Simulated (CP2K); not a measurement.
CuPd (Skaergaardite), 2 atoms in the cell. The structure is cubic, space group Pm-3m (No. 221). The conventional cell has a = 2.988 Å, b = 2.988 Å, c = 2.988 Å, α = 90.00°, β = 90.00°, γ = 90.00°. Pd (site symmetry m-3m) has 8 Cu at 2.59 Å as nearest neighbours. Around Cu (site symmetry m-3m) lie 8 Pd at 2.59 Å. 

```yaml
Program: CP2K 2026.2
Task: single point
Functional: PBEsol
Potentials_or_basis: POTENTIAL_UZH Pd GTH-PBE-q18, Cu GTH-PBE-q11; TZVP-MOLOPT-PBE-GTH basis
Density_cutoff: 6803 eV
k_mesh: 9 × 9 × 9
Occupations: fermi-dirac, width 0.05 eV
Spin: no spin polarisation
SCF_solver: diagonalisation with k points
Quickstep_method: GPW
EPS_DEFAULT: 1.0E-10
EPS_SCF: 1.0E-6
MAX_SCF: 100
SCF_GUESS: ATOMIC
k_points_reduced_by_the_point_group: yes
Mesh_centred_on_Gamma: yes
CHOLESKY: OFF
EPS_EIGVAL: 1.0E-7
MIXING_METHOD: BROYDEN_MIXING
MIXING_ALPHA: 0.4
NBUFFER: 8
NGRIDS: 5
Basis_sets: Pd TZVP-MOLOPT-PBE-GTH-q18, Cu TZVP-MOLOPT-PBE-GTH-q11
Potentials: Pd GTH-PBE-q18 of POTENTIAL_UZH, Cu GTH-PBE-q11 of POTENTIAL_UZH
ADDED_MOS: "[16]"
REL_CUTOFF_Ry: 60 Ry
MIXING_BETA_1/bohr: 1.5 1/bohr
CUTOFF_of_the_grids: 500 Ry
```

Potentials or basis: POTENTIAL_UZH Pd GTH-PBE-q18, Cu GTH-PBE-q11; TZVP-MOLOPT-PBE-GTH basis.

Launch:

```bash
$ OMP_NUM_THREADS=1 cp2k.psmp -i cupd_scf.inp -o cupd_scf.out
```

Hardware: 1 thread of Arm Neoverse V2, on a shared host.

**Question.** Estimate the wall time of this run.

**Answer.** It took 2.4 min on 1 thread of Arm Neoverse V2, on a shared host, peak memory 0.44 GiB. Counts: scf iterations 14, k points 35, basis 69, bands 31, force evaluations 1.
